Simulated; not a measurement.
Density of states of InPt3 (Pm-3m, a = 4.049 Å, b = 4.049 Å, c = 4.049 Å, α = 90.00°, β = 90.00°, γ = 90.00°), in states per eV and primitive cell, averaged over bins of 0.4 eV. Theory: DFT PBE, scalar-relativistic, plane waves, PAW.

Plane waves to 420 eV, a k mesh through Γ of 10×10×10 on the computed 4-atom cell and Gaussian smearing (0.10 eV); no spin polarisation.

The cell is relaxed at this level. The states (both spins) are summed by tetrahedra on a 15×15×15 mesh at the self-consistent density. Energies are bin centres; the table starts no lower than −8 eV and ends at 6 eV, or lower where the solved bands end.

It is a metal at this level.

```
E − E_F (eV) total Pt 5d In 5p Pt 6s In 5s
       -7.85   0.77   0.07   0.11   0.30   0.27
       -7.45   1.19   0.31   0.13   0.27   0.46
       -7.05   1.19   0.43   0.11   0.17   0.47
       -6.65   0.53   0.13   0.13   0.16   0.10
       -6.25   1.27   0.52   0.28   0.34   0.10
       -5.85   3.09   1.78   0.43   0.57   0.25
       -5.45   1.90   1.10   0.34   0.40   0.03
       -5.05   3.60   2.69   0.42   0.41   0.03
       -4.65   6.90   6.23   0.29   0.28   0.02
       -4.25   6.30   5.61   0.37   0.22   0.03
       -3.85   5.04   4.34   0.41   0.18   0.02
       -3.45   6.48   5.81   0.42   0.13   0.02
       -3.05   5.76   5.16   0.37   0.12   0.01
       -2.65   3.71   3.24   0.26   0.11   0.02
       -2.25   4.18   3.86   0.14   0.10   0.01
       -1.85   8.43   8.08   0.10   0.14   0.01
       -1.45   7.70   7.14   0.12   0.32   0.01
       -1.05   4.96   4.48   0.14   0.19   0.05
       -0.65   4.01   3.22   0.15   0.18   0.29
       -0.25   3.44   2.79   0.12   0.17   0.20
        0.15   2.51   2.07   0.12   0.06   0.16
        0.55   0.47   0.36   0.07   0.01   0.02
        0.95   0.42   0.24   0.14   0.02   0.00
        1.35   1.63   0.90   0.48   0.16   0.02
        1.75   2.04   0.93   0.63   0.28   0.10
        2.15   1.41   0.49   0.46   0.23   0.12
        2.55   1.22   0.34   0.40   0.24   0.13
        2.95   1.10   0.24   0.35   0.25   0.15
        3.35   1.37   0.27   0.31   0.37   0.30
        3.75   1.29   0.21   0.30   0.40   0.23
        4.15   1.21   0.19   0.26   0.49   0.09
        4.55   1.51   0.18   0.35   0.58   0.11
        4.95   1.60   0.16   0.39   0.56   0.13
        5.35   1.33   0.12   0.30   0.46   0.13
        5.75   1.25   0.09   0.28   0.42   0.08
```

The columns after the total are the main Löwdin projections on the occupied valence shells of the potentials; 3 others are left out. The rest of the total lies in those, in shells that are empty in the free atom, which aren't projected, and between the atoms.

Spin-orbit coupling is left out, which matters for the bands of heavy elements.

Cost: 1 run of about 0.5 core-minutes, on Intel Xeon 6975P-C (Granite Rapids) (shared hosts).